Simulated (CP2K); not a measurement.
# PbI2 under changes of volume

One of the cells (41.788 Å³/atom); the others are scaled copies at fixed shape and fractional positions:

```
Pb I
1.0
     4.55500    0.00000    0.00000
    -2.27750    3.94475    0.00000
     0.00000    0.00000    6.97700
Pb I
1 2
Direct
  0.00000 0.00000 0.00000
  0.66667 0.33333 0.73500
  0.33333 0.66667 0.26500
```

- Program: CP2K 2026.2
- Functional: PBE
- Potentials or basis: POTENTIAL_UZH Pb GTH-PBE-q4, I GTH-PBE-q7; TZVP-MOLOPT-PBE-GTH basis
- Density cutoff: 6123 eV
- k mesh: 7 × 7 × 4
- Occupations: fermi-dirac, width 0.05 eV
- Spin: no spin polarisation

| volume (Å³/atom) | energy over the lowest point (meV/atom) | pressure (GPa) | gap on the mesh (eV) | largest force (eV/Å) |
| --- | --- | --- | --- | --- |
| 39.281 | ? | ? | ? | ? |
| 40.117 | 50.80 | 3.7 | 2.17 | 0.501 |
| 40.953 | 33.67 | 2.9 | 2.19 | 0.380 |
| 41.788 | 20.39 | 2.2 | 2.21 | 0.268 |
| 42.624 | 10.58 | 1.6 | 2.22 | 0.164 |
| 43.460 | 3.89 | 1.0 | 2.24 | 0.067 |
| 44.296 | 0.00 | 0.5 | 2.25 | 0.022 |

Q: What does the run at 39.281 Å³/atom give?

A: Energy over the lowest point 72.23 meV/atom; pressure 4.5 GPa; gap on the mesh 2.14 eV; largest force 0.632 eV/Å.

Worked out: A Birch-Murnaghan fit of order 3 (a polynomial in V^(-2/3)) to the other rows has its minimum at 45.20 Å³/atom, just outside them, with B0 = V·E''(V) = 23 GPa and B' = 4.6 at fixed shape and positions, which overstates the stiffness. It gives 72.23 meV/atom at 39.281 Å³/atom, against the run's 72.23, and -dE/dV = 4.5 GPa, against 4.5. A straight line through the other rows of the gap, of slope 0.808 eV per unit of ln V (its deformation potential), extrapolates to 2.16 eV, against the run's 2.14.

Energies are extrapolated to zero smearing.

Caveats: spin-orbit coupling is left out, which as a rule narrows the gap of such compounds by several tenths of an eV; an odd mesh through Γ misses points on the zone boundary, where band edges often lie; this functional lacks dispersion, which binds the layers, so the pressure and a relaxed spacing across them are unreliable; the basis of atomic orbitals isn't converged, which shifts pressures, moduli and gaps.

Time and hardware: 7 timed runs behind this (PBE single point; inputs of 3 atoms) took 9.9 to 16 s of wall time each (median 12 s), on one thread of Arm Neoverse V2. Launch command: `OMP_NUM_THREADS=1 cp2k.psmp -i pbi2_eos.inp -o pbi2_eos.out`. The hosts were shared with other jobs, which can slow a run.
